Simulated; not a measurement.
**Sensitivity of the gradients in LuPO4 to the input**

This input was run with an electronic-structure code:

```yaml
crystal:
  lattice:
    - [-3.4066, 3.4066, 2.9907]
    - [3.4066, -3.4066, 2.9907]
    - [3.4066, 3.4066, -2.9907]
  atoms:
    - { symbol: Lu, position: [0.75, 0.25, 0.5] }
    - { symbol: Lu, position: [0.0, 0.0, 0.0] }
    - { symbol: P, position: [0.5, 0.5, 0.0] }
    - { symbol: P, position: [0.25, 0.75, 0.5] }
    - { symbol: O, position: [0.5197, 0.3425, 0.1772] }
    - { symbol: O, position: [0.0925, 0.4153, 0.3228] }
    - { symbol: O, position: [0.1653, 0.3425, 0.8228] }
    - { symbol: O, position: [0.0925, 0.7697, 0.6772] }
    - { symbol: O, position: [0.2303, 0.9075, 0.3228] }
    - { symbol: O, position: [0.6575, 0.4803, 0.8228] }
    - { symbol: O, position: [0.5847, 0.9075, 0.6772] }
    - { symbol: O, position: [0.6575, 0.8347, 0.1772] }
kpoints:
  mp_grid: { grid: [2, 2, 2], shift: [0.5, 0.5, 0.5] }
scf:
  occupations: { method: fermi_dirac, width: 0.02 }
hamiltonian:
  xc: pbe
  pseudopotentials: { kind: paw }
output:
  forces: true
  stress: true
  populations: true
  efg:
    quadrupole_moments_barn: { Lu: 3.49, O: -0.02558 }
    contact_densities: true
basis:
  ecutrho_ratio: 12
```

It converged. Of its output the block on the nuclei alone is shown, without the SCF iterations, energies, forces and stress (one atom of each set):

```
--- PAW observables at the nuclei: V_zz in 10²¹ V/m², potentials from the cell's mean, atoms counted from 1 ---
  atom   1  Lu V_zz =    -1.951321   η = 0.0000   by run symmetry: allowed   C_q = -164.6677 MHz
            electrostatic potential = -13866.449467 V   contact ρ = 6964788.705132 e/Å³
  atom   3  P  V_zz =    -0.302751   η = 0.0000   by run symmetry: allowed
            electrostatic potential = -1493.676693 V   contact ρ = 16007.057733 e/Å³
  atom   5  O  V_zz =    +8.763189   η = 0.2815   by run symmetry: allowed   C_q = -5.4202 MHz
            electrostatic potential = -625.105141 V   contact ρ = 2155.421688 e/Å³
```

**Question.** Can these gradients be trusted, and how do they compare with a run on standard settings?

**Answer.** Not as converged values. Against the standard input the change is `kpoints.mp_grid.shift`: not typed → [0.5, 0.5, 0.5]; `kpoints.mp_grid.grid`: [5, 5, 5] → [2, 2, 2]; `basis.ecutrho_ratio`: not typed → 12. A site carries the number of its first atom; V_zz in 10²¹ V/m².

```csv
site,V_zz standard,η standard,V_zz here,η here
Lu,-2.05,0.00,-1.95,0.00
P,-0.34,0.00,-0.30,0.00
O,8.77,0.29,8.76,0.28
```

The largest change of V_zz is on Lu, from -2.05 to -1.95. In per cent, |V_zz| changes by -5 on Lu, 0 on O (all sites that start above 0.5). SCF iterations: 8 and 8. In the changed run the k-mesh is coarser than the standard one, so its values aren't converged ones.

On the reference run: The calculated pressure of 6 GPa (PBE) comes partly from the unrelaxed atoms: it is 3.3 GPa once they are relaxed in the same cell. The largest force is 1.1 eV/Å, so the atoms aren't at the calculated equilibrium and relaxing them would move these values. Without spin–orbit coupling the gradients at and beside Lu can be off by some per cent, at some sites by more.

Time and hardware: 3 timed runs behind this (inputs of 12 atoms) took 8 to 54 s of wall time each, on one thread of Arm Neoverse V1. Launch command: `dft run input.yaml --threads 1 --pin off --max-ram 2560MiB --backend cpu --events-out ev --progress --plain --runs-dir out`. The hosts were shared, and the program was a development build.
